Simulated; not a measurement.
# Na3P: the cell at several levels of theory

An exercise on one series of results from a longer session: the logs are not shown, and one member is left open.

Code: an electronic-structure code. PAW datasets, plane waves, zero pressure. Calculated at 0 K for a non-magnetic cell.

**The structure to begin with**

Space group P6_3/mmc (No. 194), hexagonal; conventional cell a = 4.920 Å, c = 8.765 Å, 22.97 Å³ an atom. Around Na lie 3 P at 2.84 Å and 6 Na at 3.21 Å; around Na lie 4 P at 2.89–3.21 Å and 7 Na at 2.98–3.21 Å; around P lie 11 Na at 2.84–3.21 Å.

Structure file:

```xyz
8
Lattice="4.9202 0.0000 0.0000 -2.4601 4.2610 0.0000 0.0000 0.0000 8.7652" Properties=species:S:1:pos:R:3 pbc="T T T"
Na    0.0000    0.0000    2.1913
Na    0.0000    0.0000    6.5739
Na    0.0000    2.8407    5.0857
Na    2.4601    1.4203    0.7031
Na    2.4601    1.4203    3.6795
Na    0.0000    2.8407    8.0621
P     0.0000    2.8407    2.1913
P     2.4601    1.4203    6.5739
```

Set-up of the first run:

Input file input.yaml:

```yaml
crystal:
  lattice:
    - [4.9202171123, 0.0, 0.0]
    - [-2.4601085562, 4.2610330114, 0.0]
    - [0.0, 0.0, 8.76521101]
  atoms:
    - { symbol: Na, position: [0.0, 0.0, 0.25] }
    - { symbol: Na, position: [0.0, 0.0, 0.75] }
    - { symbol: Na, position: [0.33333333, 0.66666667, 0.58021551] }
    - { symbol: Na, position: [0.66666667, 0.33333333, 0.08021551] }
    - { symbol: Na, position: [0.66666667, 0.33333333, 0.41978449] }
    - { symbol: Na, position: [0.33333333, 0.66666667, 0.91978449] }
    - { symbol: P, position: [0.33333333, 0.66666667, 0.25] }
    - { symbol: P, position: [0.66666667, 0.33333333, 0.75] }
kpoints:
  mp_grid: { grid: [6, 6, 4] }
hamiltonian:
  xc: pbe
scf:
  occupations: { method: fermi_dirac, width: 0.02 }
relax:
  f_tol: 0.005
  cell: {}
```

On the command line:

```
$ dft run input.yaml --threads 2 --pin off --max-ram 18432MiB --backend cpu --events-out ev --progress --plain --runs-dir out
```

Steps of the session up to this table: Relaxation with PBE; Relaxing with r2SCAN; Relaxing with PBEsol; LDA: cell and atoms.

One of the session's tables, all rows but one given; the rest of the session is left out.

| level | a (Å) | c (Å) | volume (Å³/atom) |
| --- | --- | --- | --- |
| PBE | 4.967 | 8.850 | 23.637 |
| r2SCAN | 4.929 | 8.774 | 23.075 |
| PBEsol | 4.925 | 8.766 | 23.015 |
| LDA | ? | ? | ? |

Estimate the missing values for LDA.

The run gave: a (Å): 4.835; c (Å): 8.611; volume (Å³/atom): 21.792. In the column «a (Å)» it is the lowest.

The volume runs from LDA (least) to PBE (most), a spread of 8.5 %, or 2.7 % in length if all axes shared it alike.

Wall times with 8 atoms in the input: PBE relaxation, 8.4 s; LDA relaxation, 8.8 s; PBEsol relaxation, 9.1 s; r2SCAN relaxation, 21 s. They ran on 2 threads of AMD EPYC 7R13 (Zen 3). This isn't a like-for-like benchmark. The hosts were shared, and the program was a development build.
